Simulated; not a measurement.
The system is MgTe.

```
Te Mg
1.0
     0.00000    3.23200    3.23200
     3.23200    0.00000    3.23200
     3.23200    3.23200    0.00000
Te Mg
1 1
Direct
  0.25000 0.25000 0.25000
  0.00000 0.00000 0.00000
```

The cell comes from a database or a generator and needn't be the stable form of this composition.

Base run:

| Item | Value |
| --- | --- |
| Program | unnamed code |
| Functional | PBE |
| Potentials or basis | all-electron LAPW, scalar-relativistic |
| Cutoff | 199 eV (chosen from the basis error) |
| Basis error allowed | 0.001 eV/atom |
| k mesh | 7 × 7 × 7 |
| Occupations | fermi-dirac, width 0.05 eV |
| Spin | no spin polarisation |

Its results: band gap on the k mesh 2.42 eV, direct; pressure 0.7 GPa.

Problem. After a change of settings the same cell gave: band gap on the k mesh 3.11 eV, direct; pressure 0.0 GPa. Which change was it?
A. functional from PBE to r2SCAN
B. functional from PBE to PBEsol
C. k mesh from 7 × 7 × 7 to 4 × 4 × 4; occupations from fermi-dirac, width 0.05 eV to fermi-dirac, width 0.03 eV
D. potentials or basis from all-electron LAPW, scalar-relativistic to all-electron PAW datasets made for the crystal; k mesh from 7 × 7 × 7 to 4 × 4 × 4

Solution. A.

r2SCAN gives the wider gap, since meta-GGAs in the generalised Kohn-Sham scheme recover part of the derivative discontinuity.

Caveats: spin-orbit coupling is left out, which moves the levels of the heavy elements.

The runs don't all hold the same shells in valence.

Time and hardware: 6 timed runs behind this (inputs of 2 atoms) needed 9.2 to 33 s of wall time each (median 26 s), on one thread of Intel Xeon at 2.5 GHz (Skylake/Cascade Lake). Of these: PBE single point (2 runs), 9.2 to 10 s each; PBE band structure, 25 s; PBEsol band structure, 27 s; r2SCAN band structure, 33 s. The times give a sense of scale, and aren't a controlled comparison. The hosts were shared, and the program was a development build.
